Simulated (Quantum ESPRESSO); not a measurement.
The system is CdSe.

```
Cd Se
1.0
     0.00000    3.07027    3.07027
     3.07027    0.00000    3.07027
     3.07027    3.07027    0.00000
Cd Se
1 1
Direct
  0.00000 0.00000 0.00000
  0.25000 0.25000 0.25000
```

Measurements of this composition are mostly on another form, of space group No. 186.

Base run:

| Property | Result |
| --- | --- |
| Program | Quantum ESPRESSO 7.5 |
| Functional | LDA |
| Potentials or basis | PseudoDojo 0.4.1 SR LDA standard |
| Cutoff | 1388 eV |
| Density cutoff | 5551 eV |
| k mesh | 8 × 8 × 8 |
| Occupations | fermi-dirac, width 0.05 eV |
| Spin | no spin polarisation |

Its results: band gap on the k mesh 0.27 eV, direct.

Task: The run is repeated on the same cell with these changes: functional from LDA to PBEsol; potentials or basis from PseudoDojo 0.4.1 SR LDA standard to PseudoDojo 0.4.1 SR PBEsol standard. What comes out?

Result: Band gap on the k mesh 0.43 eV, direct.

Wall-clock times with 2 atoms in the input: PBEsol band structure, 5.1 min; LDA band structure, 5.8 min. They ran on one thread of Intel Xeon at 2.7 GHz. The times give a sense of scale, and aren't a controlled comparison. The hosts were shared with other jobs.
